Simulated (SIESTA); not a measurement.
**AlP under changes of volume**

One of the cells (20.651 Å³/atom); the others are scaled copies at fixed shape and fractional positions:

```
P Al
1.0
     0.00000    2.74355    2.74355
     2.74355    0.00000    2.74355
     2.74355    2.74355    0.00000
P Al
1 1
Direct
  0.75000 0.75000 0.75000
  0.00000 0.00000 0.00000
```

- Program: SIESTA 5.4.2
- Functional: PBE
- Potentials or basis: PseudoDojo 0.4 standard (PBE files)
- Basis: DZP (energy shift 0.002 Ry)
- Grid cutoff: 500 Ry
- Energy shift: 0.002 Ry
- k mesh: 8 × 8 × 8
- Occupations: fermi-dirac, width 0.05 eV
- Spin: no spin polarisation

```csv
volume (Å³/atom),energy over the lowest point (meV/atom),pressure (GPa),gap on the mesh (eV)
19.031,61.36,10.4,1.44
19.436,?,?,?
19.841,21.24,5.7,1.52
20.651,2.56,1.9,1.60
21.056,0.00,0.2,1.64
21.461,1.41,-1.3,1.67
```

**Question.** What does the run at 19.436 Å³/atom give?

**Answer.** Energy over the lowest point 38.34 meV/atom; pressure 7.9 GPa; gap on the mesh 1.48 eV.

Worked out: A Birch-Murnaghan fit of order 3 (a polynomial in V^(-2/3)) to the other rows has its minimum at 21.11 Å³/atom with B0 = V·E''(V) = 81 GPa and B' = 4.2. It gives 38.34 meV/atom at 19.436 Å³/atom, against the run's 38.34, and -dE/dV = 7.9 GPa, against 7.9. A straight line through the other rows of the gap, of slope 1.94 eV per unit of ln V, gives 1.48 eV, against the run's 1.48.

Energies are extrapolated to zero smearing.

Caveats: the basis of atomic orbitals isn't converged, which shifts pressures, moduli and gaps.

A mesh can miss the band edges.

Time and hardware: 6 timed runs behind this (PBE single point; inputs of 2 atoms) took 38 to 47 s of wall time each (median 42 s), on one thread of Arm Neoverse V2. Launch command of the longest: `siesta AlP.fdf > AlP.out 2>&1`. The hosts were shared with other jobs, which can slow a run.
